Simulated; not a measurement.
Energy ranking of HfBe5 structures

All numbers below come from DFT PBE, scalar-relativistic, plane waves, PAW. All cells share a 420 eV cutoff and Γ-centred k meshes spaced at most 0.3 Å⁻¹ (0.19 for metals, 2π included).

All energies are static (0 K, no zero-point motion). Larger cells and other orderings weren't all tried, so the list isn't exhaustive. The k mesh leaves about 4 meV/atom of noise in metals. Spin–orbit coupling is left out. No run is spin-polarised.

```tsv
#	started from	space group	atoms	V (Å³/atom)	ΔE (meV/atom)	gap on mesh (eV)
1	database cell	P6/mmm (No. 191)	6	10.2	0	0.00
2	sites of a reported Be5Au cell	F-43m (No. 216)	6	10.7	352	0.00
```

The lowest structure: Space group P6/mmm (No. 191), hexagonal, a = 4.526 Å, c = 3.437 Å. Hf is coordinated by 6 Be at 2.61 Å and 12 Be at 2.84 Å; Be on Wyckoff site c (2 atoms of the primitive cell) has 6 Be at 2.16 Å, 3 Hf at 2.61 Å and 3 Be at 2.61 Å; Be on Wyckoff site g (3 atoms of the primitive cell) is coordinated by 8 Be at 2.16–2.26 Å. Its energy against the elements is -0.23 eV/atom. Formation energies are uncorrected and refer to the lowest elemental structures computed at the same level.

```
Hf Be
1.0
     4.52562    0.00000    0.00000
    -2.26281    3.91930    0.00000
     0.00000    0.00000    3.43670
Hf Be
1 5
Direct
  0.00000 0.00000 0.00000
  0.33333 0.66667 0.00000
  0.66667 0.33333 0.00000
  0.50000 0.00000 0.50000
  0.50000 0.50000 0.50000
  0.00000 0.50000 0.50000
```

The second: Space group F-43m (No. 216), cubic, a = 6.365 Å. Hf is coordinated by 16 Be at 2.63–2.76 Å; Be on Wyckoff site e (4 atoms of the primitive cell) has 6 Be at 2.20–2.30 Å, 3 Hf at 2.63 Å and 3 Be at 2.64 Å; around Be on Wyckoff site c (1 atom of the primitive cell) lie 12 Be at 2.64 Å and 4 Hf at 2.76 Å.

Timing: 7 of the runs behind this (inputs of 2 to 6 atoms) took 4 to 33 s of wall time each (median 16 s), on 1 to 8 threads of AMD EPYC 7B13 (Zen 3) or Intel Xeon at 2.7 GHz (where recorded). Launch command of the longest: `dft run input.yaml --threads 1 --pin off --max-ram 2560MiB --backend cpu --events-out ev --progress --plain --runs-dir out`. Some hosts were shared, so the times are rough. The program was a development build.
